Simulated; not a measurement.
## How much does the functional matter for the cell of Te2Pd?

The starting cell is an entry of the Crystallography Open Database (1963):

```
Te Pd
1.0
     4.03650    0.00000    0.00000
    -2.01825    3.49571    0.00000
     0.00000    0.00000    5.12620
Te Pd
2 1
Cartesian
  0.0000 2.3305 1.2815
  2.0183 1.1652 3.8446
  0.0000 0.0000 0.0000
```

Atoms and cell were relaxed at zero pressure with plane-wave PAW DFT (one set of PAW datasets, made under PBE, for all functionals; 420 eV; 9×9×6 Γ-centred mesh, fermi-dirac occupations of width 0.100 eV; no spin polarisation, no spin-orbit coupling, no dispersion correction), keeping the symmetry (P-3m1, No. 164).

Q: How do the functionals compare with each other and with the entry?

A: The relaxed conventional cells:

```json
{"functional": "LDA", "a (Å)": "4.013", "c (Å)": "5.032", "volume (Å³/atom)": "23.40", "formation energy (eV/atom)": "-0.378"}
{"functional": "PBEsol", "a (Å)": "4.043", "c (Å)": "5.066", "volume (Å³/atom)": "23.91", "formation energy (eV/atom)": "-0.368"}
{"functional": "PBE", "a (Å)": "4.105", "c (Å)": "5.203", "volume (Å³/atom)": "25.31", "formation energy (eV/atom)": "-0.328"}
{"functional": "the entry", "a (Å)": "4.037", "c (Å)": "5.126", "volume (Å³/atom)": "24.11", "formation energy (eV/atom)": "–"}
```

LDA gives the smallest volume and PBE the largest, 8.2 % more, the usual order, since LDA overbinds and PBE's gradient terms loosen the lattice. Against the entry's volume: LDA -3.0 %, PBEsol -0.8 %, PBE +5.0 %. No verdict is drawn from this: the entry is old or was flagged in a check, so the entry may be off as well as the functionals. The formation energies span 0.05 eV an atom, lowest under LDA.

Caveats: each relaxation keeps the start's symmetry, so a distorted cell may lie lower; computed cells are at 0 K with fixed nuclei, while the entry holds thermal expansion, often some tenths of a per cent in volume and more in soft crystals; no spin-orbit coupling, which moves formation energies of heavy elements; formation energies are at zero smearing against the elements' usual phases under the same functional, gases as free molecules, uncorrected.

Timing: 4 timed runs behind this (inputs of 3 atoms) needed 21 to 28 s of wall time each, on 2 threads of Arm Neoverse V1. Launch command: `dft run input.yaml --threads 2 --pin off --max-ram 5632MiB --backend cpu --events-out ev --progress --plain --runs-dir out`. The hosts were shared with other jobs. The program was a development build.
